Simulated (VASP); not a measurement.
# MnSe (P6_3mc) in VASP: reference runs, part 2 of 2

VASP 6.6.1. The steps go on from the part before.

## Step 7: Equation of state, PBE, collinear spin, ferromagnetic start, 25.19 Å³/atom (volume scaled by 1.02)

File INCAR:

```
SYSTEM = MnSe
ALGO     = Normal         ! electronic algorithm
EDIFF    = 1E-7           ! SCF threshold, eV
ENCUT    = 520            ! plane-wave cutoff, eV
GGA      = PE             ! functional
ISIF     = 2              ! what is computed and relaxed
ISMEAR   = -1             ! smearing method
ISPIN    = 2              ! spin polarisation
LASPH    = .TRUE.         ! aspherical terms in the spheres
LCHARG   = .FALSE.        ! write CHGCAR
LMAXMIX  = 4              ! l up to which the mixer works
LORBIT   = 11             ! projections on sites
LREAL    = .FALSE.        ! projectors in reciprocal space
LWAVE    = .FALSE.        ! write WAVECAR
MAGMOM   = 0 0 4 4        ! initial moments
NBANDS   = 31             ! bands
NELM     = 150            ! most SCF steps
PREC     = Accurate       ! precision mode
SIGMA    = 0.05           ! smearing width, eV
```

File KPOINTS:

```
k-points
0
G
  8 8 4
  0 0 0
```

File POSCAR:

```
MnSe
1.0
    4.1472855634      0.0000000000      0.0000000000
   -2.0736427817      3.5916546547      0.0000000000
    0.0000000000      0.0000000000      6.7645046082
Se Mn
2 2
Direct
    0.6666666667      0.3333333333      0.8850000000
    0.3333333333      0.6666666667      0.3850000000
    0.6666666667      0.3333333333      0.5000000000
    0.3333333333      0.6666666667      0.0000000000
```

Command:

```console
$ cat potpaw_PBE.64/Se/POTCAR potpaw_PBE.64/Mn_pv/POTCAR > POTCAR
$ mpirun -np 1 vasp_std > vasp.out
```

Run time: 2.3 min. Hardware: 1 thread of Intel Xeon 6975P-C (Granite Rapids), shared host; peak memory 0.32 GiB.

Results (log left out):

| Item | Value |
| --- | --- |
| Free energy | -26.3675 eV |
| Pressure | 2.0 GPa |
| Largest force | 0.256 eV/Å |
| Band gap on the k mesh | none (metal or under the smearing width) |
| Net moment | 9.93 μB per cell |
| Site moments | Se +0.10; Mn +4.35 μB |
| Valence electrons inside the program's atomic spheres | Se 3.92; Mn 11.36 |

Caveat: semilocal functionals often make such compounds metallic where correlation or magnetic order opens a gap, which also shifts bond lengths; only a ferromagnetic start was run, and an antiferromagnetic order may lie lower in energy.

## Step 8: Equation of state, PBE, collinear spin, ferromagnetic start, 25.68 Å³/atom (volume scaled by 1.04)

File INCAR:

```
SYSTEM = MnSe
  PREC = Accurate
  ENCUT = 520
  EDIFF = 1E-7
  ISMEAR = -1
  SIGMA = 0.05
  LREAL = .False.
  LASPH = .True.
  NELM = 100
  ALGO = Normal
  ISIF = 2
  LWAVE = .False.
  LCHARG = .False.
  ISPIN = 2
  MAGMOM = 0 0 4 4
  LORBIT = 11
  LMAXMIX = 4
  GGA = PE
  NBANDS = 31
```

File KPOINTS:

```
regular mesh
0
Gamma
  8 8 4
  0 0 0
```

File POSCAR:

```
MnSe
1.0
    4.1742167437      0.0000000000      0.0000000000
   -2.0871083719      3.6149777410      0.0000000000
    0.0000000000      0.0000000000      6.8084311937
Se Mn
2 2
Direct
    0.6666666667      0.3333333333      0.8850000000
    0.3333333333      0.6666666667      0.3850000000
    0.6666666667      0.3333333333      0.5000000000
    0.3333333333      0.6666666667      0.0000000000
```

Potentials or basis: VASP PAW PBE potentials, release 64 (Se, Mn_pv).

Command:

```console
$ cat potpaw_PBE.64/Se/POTCAR potpaw_PBE.64/Mn_pv/POTCAR > POTCAR
$ mpirun -np 1 vasp_std > vasp.out
```

OUTCAR:

```text
SYSTEM = MnSe
   PREC = Accurate
   ENCUT = 520
   EDIFF = 1E-7
   ISMEAR = -1
   LREAL = .False.
   LASPH = .True.
   NELM = 100
   ISIF = 2
   ISPIN = 2
   LORBIT = 11
   GGA = PE

 Found     30 irreducible k-points:

 Following reciprocal coordinates:
            Coordinates               Weight
  0.000000  0.000000  0.000000      1.000000
  0.125000  0.000000  0.000000      6.000000
  0.250000  0.000000  0.000000      6.000000
  0.375000  0.000000  0.000000      6.000000
  0.500000  0.000000  0.000000      3.000000
  0.125000  0.125000  0.000000      6.000000
   k-points           NKPTS =     30   k-points in BZ     NKDIM =     30   number of bands    NBANDS=     31
   number of dos      NEDOS =    301   number of ions     NIONS =      4
   total plane-waves  NPLWV =  55296
   dimension x,y,z NGX =    32 NGY =   32 NGZ =   54
[... 506 lines left out ...]

 POSITION                                       TOTAL-FORCE (eV/Angst)
 -----------------------------------------------------------------------------------
      2.08711      1.20499      6.02546        -0.000000     -0.000000     -0.239757
     -0.00000      2.40999      2.62125        -0.000000     -0.000000     -0.239757
      2.08711      1.20499      3.40422        -0.000000      0.000000      0.239757
     -0.00000      2.40999      0.00000         0.000000     -0.000000      0.239757
 -----------------------------------------------------------------------------------
    total drift:                               -0.000000     -0.000000      0.000090

  FREE ENERGIE OF THE ION-ELECTRON SYSTEM (eV)
  ---------------------------------------------------
  free  energy   TOTEN  =       -26.3862332085 eV

  energy  without entropy=      -26.3804586080  energy(sigma->0) =      -26.38334591

 total charge

# of ion       s       p       d       tot
------------------------------------------
    1        1.433   2.450   0.027   3.910
    2        1.433   2.450   0.027   3.910
    3        0.261   6.191   4.893  11.345
    4        0.261   6.191   4.893  11.345
--------------------------------------------------
tot          3.388  17.283   9.839  30.509

 magnetization (x)

# of ion       s       p       d       tot
------------------------------------------
    1        0.012   0.068   0.019   0.098
    2        0.012   0.068   0.019   0.098
    3        0.054   0.064   4.253   4.370
    4        0.054   0.064   4.253   4.370
--------------------------------------------------
tot          0.130   0.264   8.543   8.937
```

It took 2.4 min on 1 thread of Intel Xeon 6975P-C (Granite Rapids), shared host; peak memory 0.34 GiB.

Results:

```
Free energy                                           : -26.3862 eV
Pressure                                              : 1.0 GPa
Largest force                                         : 0.240 eV/Å
Band gap on the k mesh                                : none (metal or under the smearing width)
Net moment                                            : 9.96 μB per cell
Site moments                                          : Se +0.10; Mn +4.37 μB
Valence electrons inside the program's atomic spheres : Se 3.91; Mn 11.35
```

Caveat: semilocal functionals often make such compounds metallic where correlation or magnetic order opens a gap, which also shifts bond lengths; only a ferromagnetic start was run, and an antiferromagnetic order may lie lower in energy.

## Step 9: Equation of state, PBE, collinear spin, ferromagnetic start, 26.18 Å³/atom (volume scaled by 1.06)

File INCAR:

```
  PREC = Accurate
  ENCUT = 520
  EDIFF = 1E-7
  ISMEAR = -1
  SIGMA = 0.05
  LREAL = F
  LASPH = T
  NELM = 150
  ALGO = Normal
  ISIF = 2
  LWAVE = F
  LCHARG = F
  ISPIN = 2
  MAGMOM = 0 0 4 4
  LORBIT = 11
  LMAXMIX = 4
  GGA = PE
  NBANDS = 31
```

File KPOINTS:

```
regular mesh
0
Gamma
  8 8 4
```

File POSCAR:

```
MnSe
1.0
    4.2008048284      0.0000000000      0.0000000000
   -2.1004024142      3.6380036977      0.0000000000
    0.0000000000      0.0000000000      6.8517981667
Se Mn
2 2
Direct
    0.6666666667      0.3333333333      0.8850000000
    0.3333333333      0.6666666667      0.3850000000
    0.6666666667      0.3333333333      0.5000000000
    0.3333333333      0.6666666667      0.0000000000
```

Potentials or basis: VASP PAW PBE potentials, release 64 (Se, Mn_pv).

Command:

```console
$ cat potpaw_PBE.64/Se/POTCAR potpaw_PBE.64/Mn_pv/POTCAR > POTCAR
$ mpirun -np 1 vasp_std > vasp.out
```

It took 1.9 min on 1 thread of Intel Xeon 6975P-C (Granite Rapids), shared host; peak memory 0.34 GiB.

The run converged. Its results:

```yaml
Free_energy: -26.3929 eV
Pressure: 0.0 GPa
Largest_force: 0.224 eV/Å
Band_gap_on_the_k_mesh: none (metal or under the smearing width)
Net_moment: 9.98 μB per cell
Site_moments: Se +0.10; Mn +4.38 μB
Valence_electrons_inside_the_program's_atomic_spheres: Se 3.90; Mn 11.33
```

Caveat: semilocal functionals often make such compounds metallic where correlation or magnetic order opens a gap, which also shifts bond lengths; only a ferromagnetic start was run, and an antiferromagnetic order may lie lower in energy.

## Step 10: Equation of state, PBE, collinear spin, ferromagnetic start

This step only gathers the single runs of the series.

Results:

| Property | Result |
| --- | --- |
| Equilibrium volume | 26.23 Å³/atom (rough: see the caveat) |
| Bulk modulus at fixed shape and positions | 48 GPa (rough) |

Energy against volume, from the lowest point:
| volume (Å³/atom) | energy (meV/atom) |
| --- | --- |
| 23.215 | 59.73 |
| 23.709 | 40.63 |
| 24.203 | 25.60 |
| 24.696 | 14.26 |
| 25.190 | 6.35 |
| 25.684 | 1.66 |
| 26.178 | 0.00 |

Caveat: the fit is doubtful: noisy points or a state that changes with volume; the minimum lies near or beyond the end of the volumes run; the cell was scaled at fixed shape and fractional positions, which overstates the stiffness of a crystal with free parameters, most of all of layers and chains.

## Step 11: Overview

| task | cell | gap on the mesh (eV) | pressure (GPa) | moment (μB) | largest force (eV/Å) |
| --- | --- | --- | --- | --- | --- |
| single point | as given | none | 3.1 | 9.89 | 0.27 |
| single point | atoms moved at random, drawn with an rms of 0.05 Å | none | 3.1 | 9.89 | 0.55 |
| equation of state | as given | - | - | - | - |

Alike in all rows: level PBE; potentials or basis VASP PAW PBE potentials, release 64 (Se, Mn_pv); spin collinear, ferromagnetic start; k mesh 8 × 8 × 4; cutoff (eV) 520; smearing fermi-dirac 0.05 eV.

Caveats: semilocal functionals often make such compounds metallic where correlation or magnetic order opens a gap, which also shifts bond lengths (some runs); only a ferromagnetic start was run, and an antiferromagnetic order may lie lower in energy (some runs); the fit is doubtful: noisy points or a state that changes with volume (some runs); the minimum lies near or beyond the end of the volumes run (some runs); the cell was scaled at fixed shape and fractional positions, which overstates the stiffness of a crystal with free parameters, most of all of layers and chains (some runs).

Total energies depend on the potentials used, so only differences within one code and one set of settings carry meaning.
